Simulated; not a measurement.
# Structure relaxation of Ag₃P₁₁

Computed with an electronic-structure code, DFT PBE, scalar-relativistic, plane waves, PAW.

The start is a database structure of Ag₃P₁₁, space group Cm (No. 8).

The final relaxation ran on this input, with the default PAW datasets:

```yaml
crystal:
  lattice:
    - [6.4995, -3.7775, 0.0]
    - [6.4995, 3.7775, 0.0]
    - [-3.1894, 0.0, 5.79191]
  atoms:
    - { symbol: Ag, position: [0.2904, 0.2904, 0.0227] }
    - { symbol: Ag, position: [0.5892, 0.5892, 0.8044] }
    - { symbol: Ag, position: [0.0, 0.0, 0.0] }
    - { symbol: P, position: [0.2664, 0.7722, 0.5304] }
    - { symbol: P, position: [0.7722, 0.2664, 0.5304] }
    - { symbol: P, position: [0.6094, 0.0554, 0.2718] }
    - { symbol: P, position: [0.0554, 0.6094, 0.2718] }
    - { symbol: P, position: [0.8112, 0.8112, 0.0452] }
    - { symbol: P, position: [0.354, 0.8074, 0.2673] }
    - { symbol: P, position: [0.8074, 0.354, 0.2673] }
    - { symbol: P, position: [0.6133, 0.9141, 0.5074] }
    - { symbol: P, position: [0.9141, 0.6133, 0.5074] }
    - { symbol: P, position: [0.4915, 0.4915, 0.051] }
    - { symbol: P, position: [0.0815, 0.0815, 0.7233] }
basis:
  ecutwfc: 420
kpoints:
  mp_grid: { grid: [4, 4, 6] }
hamiltonian:
  xc: pbe
scf:
  occupations: { method: gaussian, width: 0.02 }
output:
  forces: true
  stress: true
  eigenvalues: true
relax:
  adjacent_minimum: "off"
  f_tol: 0.01
  max_steps: 80
  cell: { stress_tol: 0.05 }
```

Launched as:

```bash
dft run input.yaml --threads 4 --pin off --max-ram 10240MiB --backend cpu --events-out ev --progress --plain --runs-dir out
```

The run took 2.1 min on 4 threads of Intel(R) Xeon(R) Platinum 8259CL CPU @ 2.50GHz (Skylake/Cascade Lake), with other jobs on the host, peak memory 1.2 GiB.

End of the output:

```
SCF converged after 6 iterations
Free energy (F): -31084.898658 eV
Harris-Foulkes:  -31084.898658 eV  (|F-HF|=1.09e-11)
Internal energy: -31084.898658 eV  (E = F + TS)
E sigma→0 (E₀):  -31084.898658 eV
Fermi energy:    8.282643 eV
--- Per-component energies (eV) ---
  E_band       = -1167.121434
  E_kinetic    = 2351.390105
  E_local      = -12205.229305  (includes V_loc(G=0)·N_el)
  E_nonlocal   = 610.362574
  E_hartree    = 5380.942235
  E_xc         = -1228.691973
  E_vxc        = -1369.988908  (∫ρ·V_xc dr)
  E_paw        = -17967.648664  (= ΣΔE_a)
  E_vpaw       = -1315.540751  (= ΣTr[D̂ρ^β])
  E_aug_tail   = 0.000967  (compensation charges beyond the density's cutoff)
  E_ewald      = -8026.024597
  E_smearing   =  0.000000  (= −TS)
  E_closure    =  0.000000  (closes the sum)
  Σ components = -31084.898658   (vs F -31084.898658, Δ=0.00e0)
--- Forces (eV/Å), atoms counted from 1 ---
  atom   1  Ag    -0.00073045     0.00000000     0.00016248
  atom   2  Ag     0.00169755     0.00000000     0.00076686
  atom   3  Ag    -0.00258029     0.00000000     0.00069226
  atom   4  P     -0.00153083     0.00185015     0.00434978
  atom   5  P     -0.00153083    -0.00185015     0.00434978
  atom   6  P      0.00088835    -0.00626710     0.00203958
  atom   7  P      0.00088835     0.00626710     0.00203958
  atom   8  P      0.00214836     0.00000000     0.00117791
  atom   9  P      0.00069234     0.00129816    -0.00366038
  atom  10  P      0.00069234    -0.00129816    -0.00366038
  atom  11  P     -0.00072143     0.00093992    -0.00072679
  atom  12  P     -0.00072143    -0.00093992    -0.00072679
  atom  13  P     -0.00151888     0.00000000    -0.00428168
  atom  14  P      0.00232647     0.00000000    -0.00252148
  max |Σ_I F_I| component: 7.39e-7 eV/Å
--- Stress (GPa, compression-positive) ---
       -0.004537       0.000000       0.002419
        0.000000       0.013964       0.000000
        0.002419       0.000000       0.012070
  P = ⅓ Tr σ = 0.0072 GPa (0.072 kbar)
--- Relaxed structure (5 steps of the walk, 5 accepted, 1 SCFs on fresh bases) ---
  F+E_penalty+E_count = -31084.89865786 eV   max|allowed force component| = 6.267e-3 eV/Å   (the final SCF, on the basis selected at the relaxed cell)
  cell:  # Å, volume = 292.7120 Å³
    - [6.549591, -3.824644, 0.000786]
    - [6.549591, 3.824644, 0.000786]
    - [-3.213280, 0.0, 5.842204]
  atoms:
    - { symbol: Ag, position: [0.291934, 0.291934, 0.030076] }
    - { symbol: Ag, position: [0.588931, 0.588931, 0.802626] }
    - { symbol: Ag, position: [-0.001307, -0.001307, 0.002800] }
    - { symbol: P, position: [0.265467, 0.776156, 0.531799] }
    - { symbol: P, position: [0.776156, 0.265467, 0.531799] }
    - { symbol: P, position: [0.610093, 0.055665, 0.270401] }
    - { symbol: P, position: [0.055665, 0.610093, 0.270401] }
    - { symbol: P, position: [0.810565, 0.810565, 0.043204] }
    - { symbol: P, position: [0.350495, 0.808985, 0.265039] }
    - { symbol: P, position: [0.808985, 0.350495, 0.265039] }
    - { symbol: P, position: [0.613956, 0.910874, 0.502236] }
    - { symbol: P, position: [0.910874, 0.613956, 0.502236] }
    - { symbol: P, position: [0.491466, 0.491466, 0.053032] }
    - { symbol: P, position: [0.082720, 0.082720, 0.729712] }
```

Absolute energies hang on the potentials; compare differences alone.

The result has space group Cm (No. 8). Around Ag on Wyckoff site a (1 atom of the primitive cell) lie 4 P at 2.50–2.55 Å; Ag on Wyckoff site a (1 atom of the primitive cell) has 4 P at 2.51–2.55 Å; Ag on Wyckoff site a (1 atom of the primitive cell) has 4 P at 2.54–2.60 Å; P on Wyckoff site b (2 atoms of the primitive cell) is coordinated by 3 P at 2.21–2.26 Å and 1 Ag at 2.51 Å.

Against the elements it lies at -0.059 eV/atom. Energies over the elements count from the elements' standard structures at the same level, with no empirical corrections.

A structure relaxed within its symmetry needn't be a true minimum.